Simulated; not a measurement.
**Charge transition levels of the Li on the Be site in BeS, term by term**

Level of theory: DFT PBE, scalar-relativistic, plane waves, PAW. Run with 420 eV cutoff, 2×2×2 k-mesh, shifted by half a step, Gaussian smearing of 0.01 eV, collinear spin in charge 0 alone.

Host crystal, relaxed:

```yaml
crystal:
  lattice:
    - [0.00000, 2.43806, 2.43806]
    - [2.43806, 0.00000, 2.43806]
    - [2.43806, 2.43806, 0.00000]
  atoms:
    - { symbol: Be, position: [0.00000, 0.00000, 0.00000] }
    - { symbol: S, position: [0.75000, 0.75000, 0.75000] }
```

The Li on the Be site was set at (0.000, 0.000, 0.000) of the host cell, in a supercell of 32 sites (464 Å³), relaxed at fixed cell in each charge q. The host's Kohn–Sham gap is 3.15 eV and its static dielectric constant 7.3 (mean). For each charge: the supercell's free energy over the neutral one with q electrons exchanged at the valence band top, F(q) − F(0) + qE_v; the image-charge term; and the term that aligns the potential far from the defect with the host's.

```
 q F(q) − F(0) + qE_v (eV) image charge (eV) alignment (eV)
+1                    0.386              0.369          -0.094
 0                    0.000              0.000           0.000
-1                   -0.282              0.369          -0.105
```

Question: Add the terms and find the levels between neighbouring charges, ε(q/q′) = [A(q′) − A(q)]/(q − q′), with and without the two corrections.

Answer: A(q): 0.661 eV for +1, 0.000 eV for 0, -0.018 eV for -1.
| level | corrected (eV over E_v) | uncorrected (eV) |
| --- | --- | --- |
| (+1/0) | -0.66 | -0.39 |
| (0/-1) | -0.02 | -0.28 |

As a check, a point charge in a simple cubic cell of this volume has q²αe²/(2εL) = 0.362 q² eV (e² = 14.40 eV Å, α = 2.837, L = 7.74 Å); the shape of the real cell can change it somewhat. The term grows as q², so it pushes donor levels down and acceptor levels up. The program doubts the alignment for q = +1, -1, so levels beside it are uncertain by about that term.

Question: Which of these charges is lowest with the Fermi level at the valence band top, at mid-gap and at the conduction band bottom?

Answer: The line A(q) + qE_F that lies lowest gives the charge: -1 at E_F = 0.00 eV, -1 at E_F = 1.57 eV, -1 at E_F = 3.15 eV. (+1/0) and (0/-1) fall outside this Kohn–Sham gap, so the change of charge isn't reached within it; the real gap is usually wider and may hold a localised level, while a level that comes from a carrier in the host's bands only marks the band edge and moves with it. In charge +1, 0 the cell has partly filled levels, from a carrier spread over the host's bands, a defect level that the small cell broadens into a band, or a degenerate defect level that the symmetric start can't split, so the levels beside it are doubtful. In charge +1 the extra carrier may sit in the host's bands, sampled away from their edge; a term of -0.68 eV would put the level beside it at that edge (it also undoes corrections that don't apply to a spread carrier) and isn't included above. In charge 0 the extra carrier may sit in the host's bands, sampled away from their edge; a term of -0.02 eV would put the level beside it at that edge (it also undoes corrections that don't apply to a spread carrier) and isn't included above. Without the alignment that the program doubts, the level (0/-1) would lie at 0.09 eV, inside the gap, so these runs don't decide whether the defect changes charge there. Charges beyond those computed could lie lower near the band edges.

Question: The neutral defect forms at 1.74 eV with atoms taken from and returned to the elements. What are the formation energies at those three Fermi levels, and what share of sites would hold the defect at 1200 K with E_F at mid-gap, if the host still stood at that temperature?

Answer: E_f = E_f(0) + A(q) + qE_F = 1.72, 0.15, -1.42 eV. With E_f this low the dilute formula fails: the defect would form in large numbers and pin the Fermi level, or these chemical potentials lie outside the host's range of stability. Both elements stand at their elemental potentials, a limit that the host or competing compounds often put out of reach. The small cell and the narrow Kohn–Sham gap leave errors of tenths of an eV or more.

Time and hardware: 7 of the runs behind this took 3.3 to 42 s of wall time each (median 11 s), on 1 to 10 threads of Arm Neoverse V1 or Intel Xeon Platinum 8259CL (Skylake/Cascade Lake), where recorded. Of these: PBE single point, 4.5 s on 4 threads; PBE relaxation (3 runs), 11 to 42 s each on 4 threads. Launch command of the longest: `dft run input.yaml --threads 4 --pin off --max-ram 6144MiB --backend cpu --events-out ev --progress --plain --runs-dir out`. Each time covers all that its run computed. Some machines were shared with other jobs. The program was a development build.
